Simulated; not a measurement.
Runs of the program on GeSe. It takes space group Fm-3m (No. 225, cubic). The conventional cell has a = 5.617 Å, b = 5.617 Å, c = 5.617 Å, α = 90.00°, β = 90.00°, γ = 90.00°. Se (site symmetry m-3m) is surrounded by 6 Ge at 2.81 Å. Ge (site symmetry m-3m) is surrounded by 6 Se at 2.81 Å. Measurements of this composition are mostly on another form, of space group No. 62.

```tsv
task	level	potentials or basis	spin	cell	k mesh	cutoff (eV)	smearing	driver	atoms under strain	eos	other keys	gap on the mesh (eV)	pressure (GPa)
electrostatic potential	r2SCAN+D4	built-in PAW	SOC, no magnetisation	cell strained at random at fixed volume	8 × 8 × 8	500	fermi-dirac 0.05 eV	chain	-	-	kpoints.mp_grid.grid = 8 × 8 × 8; scf.eigensolver.kind = davidson; …	none	-0.4
elastic constants	RPBE+D4	built-in PAW earlier set	off	as given	6 × 6 × 6	580	fixed	-	clamped	-	-	0.12	-1.4
projected density of states	BLYP+D3(BJ)	PseudoDojo standard	non-collinear, ferromagnetic start, SOC	as given	8 × 8 × 8	1170	fermi-dirac 0.05 eV	chain	-	-	-	(a)	0.6
elastic constants	RPBE+D4	built-in PAW accurate	off	as given	6 × 6 × 6	580	fixed	chain	clamped	-	-	0.12	-1.4
```

Question: Estimate the missing entries.

Answer: (a) 0.05.

Caveats: the potentials were made for another functional, which shifts forces and pressure (some runs); the PAW data sets were made with another functional, which shifts forces and pressure a little (some runs); pairwise dispersion overbinds metals, which lowers pressure and volume (some runs); the PAW data sets come from PBE, with cores solved anew for the run's functional, which leaves a small shift of forces and pressure (some runs); the starting moments weren't kept (some runs); the thresholds are loose for stress (some runs).

A k mesh can miss the band edges, and rows without SOC leave out spin-orbit coupling on Ge, Se.

A gap of «none» marks a metal or a gap under the smearing width.

Cost: 4 timed runs behind this (inputs of 2 atoms) needed 8 s to 2.6 min of wall time each, on 2 threads of Arm Neoverse V2. The hosts were shared with other jobs. The program was a development build.
